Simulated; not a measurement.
# MgSe: single points about a listed cell

How do energy, forces, pressure and gap of MgSe change under swapped elements, other functionals? Each case is one self-consistent run.

Method: DFT PBE, scalar-relativistic, plane waves, PAW.

1 further run of the same task is left out (it didn't finish).

## 1. The system as given

It takes space group F-43m (No. 216, cubic). Conventional cell: a = 5.938 Å, b = 5.938 Å, c = 5.938 Å, α = 90.00°, β = 90.00°, γ = 90.00°. Mg (site symmetry -43m) is surrounded by 4 Se at 2.57 Å. Around Se (site symmetry -43m) lie 4 Mg at 2.57 Å.

As a file:

```cif
data_structure
_symmetry_space_group_name_H-M 'P 1'
_symmetry_Int_Tables_number 1
_cell_length_a 4.1987
_cell_length_b 4.1987
_cell_length_c 4.1987
_cell_angle_alpha 60.000
_cell_angle_beta 60.000
_cell_angle_gamma 60.000
_cell_volume 52.34
loop_
_atom_site_label
_atom_site_type_symbol
_atom_site_fract_x
_atom_site_fract_y
_atom_site_fract_z
_atom_site_occupancy
Mg1 Mg 0.00000 0.00000 0.00000 1
Se1 Se 0.25000 0.25000 0.25000 1
```

The structure comes from the Materials Project (structure only).

## 2. Functional and cell changed: r2SCAN

Against the listed cell: strain xx, yy, zz, yz, xz, xy = +1.5, +1.5, +1.5, +0.0, +0.0, +0.0 %.

input.yaml reads:

```yaml
crystal:
  lattice:
    - [0.0, 3.0145601129, 3.0145601129]
    - [3.0145601129, 0.0, 3.0145601129]
    - [3.0145601129, 3.0145601129, 0.0]
  atoms:
    - { symbol: Mg, position: [0.0, 0.0, 0.0] }
    - { symbol: Se, position: [0.25, 0.25, 0.25] }
basis:
  ecutwfc: 500
kpoints:
  mp_grid: { grid: [8, 8, 8] }
hamiltonian:
  xc: r2scan
scf:
  occupations: { method: gaussian, width: 0.02 }
output:
  forces: true
  stress: true
  eigenvalues: true
```

The run is started by

```
> dft run input.yaml --threads 1 --pin off --max-ram 1331MiB --backend cpu --events-out ev --progress --plain --runs-dir out
```

Standard output (excerpt; [...] marks lines left out):

```text
Warning: RAYON_NUM_THREADS=1 ignored (pool sized by the plan → 1); use --threads N
[...]
Pseudopotentials: kind: paw
Pseudopotential: Mg, paw, valence charge 10, recommended cutoff 500 eV (meta_gga), Mg.paw
Pseudopotential: Se, paw, valence charge 16, recommended cutoff 500 eV (meta_gga), Se.paw
Functional definition: r2SCAN
[...]
Crystal: 2 atoms, lattice volume = 54.790 Å³
Basis set: ecut = 500 eV, 1411 PW (Γ), exchange–correlation on 128×128×128 points (64 copies of the dense FFT grid, shifted against one another)
Bands: 17, of which v1, the nominal top of the filled ones, is band 13 counted from 1 (12 counted from 0)
Symmetry: 24 space group operations
Space group: F-43m (ITA 216), of the structure as read, at distance tolerance 3.8e-5 Å
k-points: 29 of 512 (time reversal used)
[...]
SCF iter   1: F=—  HF=-7407.435463 eV  |F-HF|=—  |Δ(HF+E_count)|=         —  Δρ=5.44e-3  dr2=1.08e-2  dr2_τ=6.30e-3  ethr=1.77e-3  ⟨swp⟩=6.0  Hψ=2525  notcnv=0
[...]
SCF iter   6: F=-7407.454737 eV  HF=-7407.454737 eV  |F-HF|=9.43e-9  |Δ(HF+E_count)|=   1.09e-7  Δρ=4.82e-6  dr2=7.86e-9  dr2_τ=3.58e-10  ethr=3.85e-10  ⟨swp⟩=5.0  Hψ=1994  notcnv=0
[...]
SCF converged after 6 iterations
Free energy (F): -7407.454737 eV
[...]
E sigma→0 (E₀):  -7407.454737 eV
Fermi energy:    5.055209 eV
[...]
--- Forces (eV/Å), atoms counted from 1 ---
  atom   1  Mg     0.00000000    -0.00000000     0.00000000
  atom   2  Se    -0.00000000     0.00000000     0.00000000
[...]
--- Stress (GPa, compression-positive) ---
       -1.878779       0.000000      -0.000000
        0.000000      -1.878779       0.000000
       -0.000000       0.000000      -1.878779
  P = ⅓ Tr σ = -1.8788 GPa (-18.788 kbar)
--- Band table (eV; the first three rows and the last of 29) ---
  k-point 0: bands = ["-73.7961", "-42.7000", "-42.7000", "-42.7000", "-42.6952", "-42.6952", "-38.8941", "-38.8941", "-38.8941", "-8.3866", "3.4826", "3.4826", "3.4826", "6.6276", "11.1626", "11.1626", "11.1626"]
[...]
```

Run time: 12 s. Hardware: 1 thread of an x86-64 CPU, shared host; peak memory 0.48 GiB.

## 3. Changed: ecutwfc 40.4 Ry

Changes to input.yaml since step 2:

```diff
@@ -9,3 +9,3 @@
 basis:
-  ecutwfc: 500
+  ecutwfc: "40.4 Ry"
 kpoints:
@@ -18,3 +18,3 @@
   forces: true
+  eigenvalues: true
   stress: true
-  eigenvalues: true
```

The run is started by

```
> dft run input.yaml --threads 1 --pin off --max-ram 1331MiB --backend cpu --events-out ev --progress --plain --runs-dir out
```

Standard output:

```text
Warning: RAYON_NUM_THREADS=1 ignored (pool sized by the plan → 1); use --threads N
Engine: dft, x86_64-unknown-linux-gnu
Pseudopotentials: kind: paw
Pseudopotential: Mg, paw, valence charge 10, recommended cutoff 500 eV (meta_gga), Mg.paw
Pseudopotential: Se, paw, valence charge 16, recommended cutoff 500 eV (meta_gga), Se.paw
Functional definition: r2SCAN
  parameter k0 = 0.174
  parameter k1 = 0.065
  parameter a1 = 4.9479
  exchange = r2scan_x(k0 = k0, k1 = k1, a1 = a1)
  correlation = r2scan_c
Crystal: 2 atoms, lattice volume = 54.790 Å³
Basis set: ecut = 549.6700021689576 eV, 1639 PW (Γ), exchange–correlation on 144×144×144 points (64 copies of the dense FFT grid, shifted against one another)
Bands: 17, of which v1, the nominal top of the filled ones, is band 13 counted from 1 (12 counted from 0)
Symmetry: 24 space group operations
Space group: F-43m (ITA 216), of the structure as read, at distance tolerance 3.8e-5 Å
k-points: 29 of 512 (time reversal used)
Non-local potential: Mg, projectors of the file, l = 0: 3, l = 1: 2, l = 2: 1
Non-local potential: Se, projectors of the file, l = 0: 2, l = 1: 2, l = 2: 3, l = 3: 1
PAW form: soft (Blöchl's): semilocal exchange-correlation on the pseudo side does not see the compensation charge
PAW frozen core: Mg, regenerated for the run's functional (the file was generated under x = pbe(κ = 0.804, μ = 0.2195149727645171), c = pbe(β = 0.06672455060314922))
PAW frozen core: Se, regenerated for the run's functional (the file was generated under x = pbe(κ = 0.804, μ = 0.2195149727645171), c = pbe(β = 0.06672455060314922))
PAW one-centre angular grid: Mg, 302 points (default); XC on 224 Gauss nodes
PAW one-centre angular grid: Se, 590 points (default); XC on 160 Gauss nodes
Initial density: superposition of atomic densities (neutral atoms: chi_scale 0, normalization atom), corrected by the library's trained network
Initial wavefunctions: pseudopotential atomic-orbital guess
Functional: x = r2scan, c = r2scan; τ floored in thin density (d = 2e-4 eV/Å³)
SCF iter   1: F=—  HF=-7407.436069 eV  |F-HF|=—  |Δ(HF+E_count)|=         —  Δρ=5.42e-3  dr2=1.07e-2  dr2_τ=6.32e-3  ethr=1.77e-3  ⟨swp⟩=5.8  Hψ=2522  notcnv=0
preconditioner: auto → none  [insulator: Δε(μ)=3.145 eV  Ē_g=11.248 eV  σ=0.020 eV  W_gap=1.00  n_scr=14 (ndim 8)  ℏωp=14.2 eV  f_vac=0.134  D(μ)=0.00/eV (n_scr^D=0)  ε∞_Penn≈2.6]
SCF iter   2: F=—  HF=-7407.455091 eV  |F-HF|=—  |Δ(HF+E_count)|=   1.90e-2  Δρ=1.95e-3  dr2=1.33e-3  dr2_τ=8.57e-5  ethr=4.12e-5  ⟨swp⟩=2.9  Hψ=1294  notcnv=0
SCF iter   3: F=—  HF=-7407.455326 eV  |F-HF|=—  |Δ(HF+E_count)|=   2.34e-4  Δρ=4.83e-4  dr2=1.23e-4  dr2_τ=5.71e-6  ethr=5.10e-6  ⟨swp⟩=2.0  Hψ=986  notcnv=0
SCF iter   4: F=—  HF=-7407.455346 eV  |F-HF|=—  |Δ(HF+E_count)|=   2.04e-5  Δρ=1.17e-4  dr2=5.66e-6  dr2_τ=2.50e-7  ethr=4.71e-7  ⟨swp⟩=3.0  Hψ=786  notcnv=0
SCF iter   5: F=—  HF=-7407.455347 eV  |F-HF|=—  |Δ(HF+E_count)|=   1.42e-6  Δρ=1.98e-5  dr2=1.56e-7  dr2_τ=6.04e-9  ethr=2.18e-8  ⟨swp⟩=2.0  Hψ=602  notcnv=0
SCF iter   6: F=-7407.455348 eV  HF=-7407.455348 eV  |F-HF|=9.78e-9  |Δ(HF+E_count)|=   1.16e-7  Δρ=4.86e-6  dr2=7.92e-9  dr2_τ=3.97e-10  ethr=3.85e-10  ⟨swp⟩=5.0  Hψ=2045  notcnv=0
SCF 1 converged in 6 iterations: F = -7407.455348 eV  dr2 = 7.92e-9
SCF converged after 6 iterations
Free energy (F): -7407.455348 eV
Harris-Foulkes:  -7407.455348 eV  (|F-HF|=9.78e-9)
Internal energy: -7407.455348 eV  (E = F + TS)
E sigma→0 (E₀):  -7407.455348 eV
Fermi energy:    5.055181 eV
--- Per-component energies (eV) ---
  E_band       = -810.924401
  E_kinetic    = 194.740208
  E_local      = -4463.396582  (includes V_loc(G=0)·N_el)
  E_nonlocal   = -500.462810
  E_hartree    = 1966.254321
  E_xc         = -126.052578
  E_vxc        = -145.899232  (∫ρ·V_xc dr)
  E_paw        = -2221.153255  (= ΣΔE_a)
  E_vpaw       = 163.778277  (= ΣTr[D̂ρ^β])
  E_aug_tail   = -0.000217  (compensation charges beyond the density's cutoff)
  E_vtau       = 7.809281  (kinetic-family band-sum trace: ∫τ·v_τ [+ j·A + Jᵃ·Aᵃ] dr)
  E_ewald      = -2255.593456
  E_core_change = -1.790978  (= ΣΔE_core)
  E_smearing   = -0.000000  (= −TS)
  E_closure    = -0.000000  (closes the sum)
  Σ components = -7407.455348   (vs F -7407.455348, Δ=0.00e0)
--- Forces (eV/Å), atoms counted from 1 ---
  atom   1  Mg     0.00000000    -0.00000000     0.00000000
  atom   2  Se    -0.00000000     0.00000000    -0.00000000
  max |Σ_I F_I| component: 1.46e-16 eV/Å
--- Stress (GPa, compression-positive) ---
       -1.880749      -0.000000      -0.000000
        0.000000      -1.880749       0.000000
       -0.000000       0.000000      -1.880749
  P = ⅓ Tr σ = -1.8807 GPa (-18.807 kbar)
--- Band table (eV; the first three rows and the last of 29) ---
  k-point 0: bands = ["-73.7954", "-42.7003", "-42.7003", "-42.7003", "-42.6955", "-42.6955", "-38.8933", "-38.8933", "-38.8933", "-8.3867", "3.4826", "3.4826", "3.4826", "6.6276", "11.1626", "11.1626", "11.1626"]
  k-point 1: bands = ["-73.7953", "-42.7003", "-42.7003", "-42.7002", "-42.6955", "-42.6955", "-38.8936", "-38.8934", "-38.8934", "-8.3170", "2.7811", "3.4255", "3.4255", "7.3177", "10.9873", "11.3364", "11.3364"]
  k-point 2: bands = ["-73.7953", "-42.7002", "-42.7002", "-42.7001", "-42.6955", "-42.6955", "-38.8941", "-38.8935", "-38.8935", "-8.1390", "1.6287", "3.2966", "3.2966", "8.1513", "11.1421", "11.4107", "11.4107"]
  k-point 28: bands = ["-73.7953", "-42.7001", "-42.7000", "-42.6999", "-42.6955", "-42.6955", "-38.8947", "-38.8941", "-38.8940", "-7.6807", "1.1414", "1.6952", "2.1700", "9.1080", "11.1324", "11.5802", "11.7269"]
```

It took 14 s on 1 thread of an x86-64 CPU, shared host; peak memory 0.54 GiB.

| run | ending | energy change | pressure (GPa) | gap (eV) | force (eV/Å) | cycles | time |
| --- | --- | --- | --- | --- | --- | --- | --- |
| step 2 | converged | 0 | -1.9 | 3.15 | 0.00 | 6 | 12 s |
| variant | converged | -0.3 meV/atom | -1.9 | 3.14 | 0.00 | 6 | 14 s |

Changing the cutoff leaves the energy as it was (-0.3 meV/atom).

## 4. Functional and cell changed: r2SCAN

Against the listed cell: strain xx, yy, zz, yz, xz, xy = +0.0, +0.0, +0.0, +0.0, +0.0, +0.0 %.

Changes to input.yaml since step 2:

```diff
@@ -2,5 +2,5 @@
   lattice:
-    - [0.0, 3.0145601129, 3.0145601129]
-    - [3.0145601129, 0.0, 3.0145601129]
-    - [3.0145601129, 3.0145601129, 0.0]
+    - [0.0, 2.9685714229, 2.9685714229]
+    - [2.9685714229, 0.0, 2.9685714229]
+    - [2.9685714229, 2.9685714229, 0.0]
   atoms:
```

The run is started by

```
> dft run input.yaml --threads 1 --pin off --max-ram 1331MiB --backend cpu --events-out ev --progress --plain --runs-dir out
```

Standard output (excerpt; [...] marks lines left out):

```text
Warning: RAYON_NUM_THREADS=1 ignored (pool sized by the plan → 1); use --threads N
[...]
Pseudopotentials: kind: paw
Pseudopotential: Mg, paw, valence charge 10, recommended cutoff 500 eV (meta_gga), Mg.paw
Pseudopotential: Se, paw, valence charge 16, recommended cutoff 500 eV (meta_gga), Se.paw
Functional definition: r2SCAN
[...]
Crystal: 2 atoms, lattice volume = 52.321 Å³
Basis set: ecut = 500 eV, 1363 PW (Γ), exchange–correlation on 128×128×128 points (64 copies of the dense FFT grid, shifted against one another)
Bands: 17, of which v1, the nominal top of the filled ones, is band 13 counted from 1 (12 counted from 0)
Symmetry: 24 space group operations
Space group: F-43m (ITA 216), of the structure as read, at distance tolerance 3.7e-5 Å
k-points: 29 of 512 (time reversal used)
[...]
SCF iter   1: F=—  HF=-7407.445743 eV  |F-HF|=—  |Δ(HF+E_count)|=         —  Δρ=5.55e-3  dr2=1.04e-2  dr2_τ=7.25e-3  ethr=1.77e-3  ⟨swp⟩=5.9  Hψ=2555  notcnv=0
[...]
SCF iter   6: F=-7407.467942 eV  HF=-7407.467942 eV  |F-HF|=8.97e-9  |Δ(HF+E_count)|=   1.04e-7  Δρ=4.87e-6  dr2=7.56e-9  dr2_τ=3.40e-10  ethr=3.85e-10  ⟨swp⟩=5.0  Hψ=2008  notcnv=0
[...]
SCF converged after 6 iterations
Free energy (F): -7407.467942 eV
[...]
E sigma→0 (E₀):  -7407.467942 eV
Fermi energy:    5.579913 eV
[...]
--- Forces (eV/Å), atoms counted from 1 ---
  atom   1  Mg     0.00000000     0.00000000     0.00000000
  atom   2  Se    -0.00000000     0.00000000    -0.00000000
[...]
--- Stress (GPa, compression-positive) ---
        0.249136      -0.000000      -0.000000
       -0.000000       0.249136       0.000000
       -0.000000       0.000000       0.249136
  P = ⅓ Tr σ = 0.2491 GPa (2.491 kbar)
--- Band table (eV; the first three rows and the last of 29) ---
  k-point 0: bands = ["-73.2425", "-42.2782", "-42.2782", "-42.2782", "-42.2728", "-42.2728", "-38.3420", "-38.3420", "-38.3420", "-8.1148", "3.9011", "3.9011", "3.9011", "7.2586", "11.7036", "11.7036", "11.7036"]
[...]
```

It took 10 s on 1 thread of an x86-64 CPU, shared host; peak memory 0.49 GiB.

(Continued in part 2 of 2.)
